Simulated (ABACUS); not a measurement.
The system is Th.

```xyz
1
Lattice="-2.0550 2.0550 2.0550 2.0550 -2.0550 2.0550 2.0550 2.0550 -2.0550" Properties=species:S:1:pos:R:3 pbc="T T T"
Th    0.0000    0.0000    0.0000
```

This isn't the form of Th at room conditions, which is fcc.

```yaml
Program: ABACUS 3.10.1
Task: single point
Functional: PBE
Potentials_or_basis: PseudoDojo NC SR 0.4.1 PBE standard, unnamed-code NC actinides
Cutoff: 1361 eV
Density_cutoff: 5442 eV
Basis: DZP LCAO (the cutoffs set its grid)
k_mesh: 9 × 9 × 9
Occupations: fermi-dirac, width 0.05 eV
Spin: no spin polarisation
```

On this cell: pressure -2.6 GPa; band gap on the k mesh none (metal or under the smearing width).

The same run follows on a disturbed copy (cell strained at random at fixed volume):

```
CELL_PARAMETERS angstrom
-2.12731 1.99223 2.09687
2.06581 -1.98663 2.02975
2.14493 2.00424 -2.09126
ATOMIC_POSITIONS crystal
Th 0.00866 0.00143 0.01194
```

What does the disturbed cell give?

The energy (extrapolated to zero smearing) moves by -4.4 meV/atom; pressure -2.6 GPa; band gap on the k mesh none (metal or under the smearing width).

Stress tensor (GPa, compression positive):
```
-1.75 -0.20  0.73
-0.20 -3.73 -0.06
 0.73 -0.06 -2.25
```

The energy falls, though the first cell shows no forces: that form is unstable against this distortion, unless noise or another electronic state is at work.

Caveats: the atomic orbitals were generated for these runs and aren't a published set; spin-orbit coupling is left out, which moves the levels of the heavy elements; the basis of atomic orbitals isn't converged, which shifts pressures, moduli and gaps.

Run times: of two timed runs behind this (PBE single point), the shorter took 8.5 s of wall time and the longer 16 s, on 4 MPI ranks of Intel Xeon Platinum 8375C (Ice Lake). Launch command: `OMP_NUM_THREADS=1 mpirun -np 4 abacus > log`. The hosts were shared with other jobs.
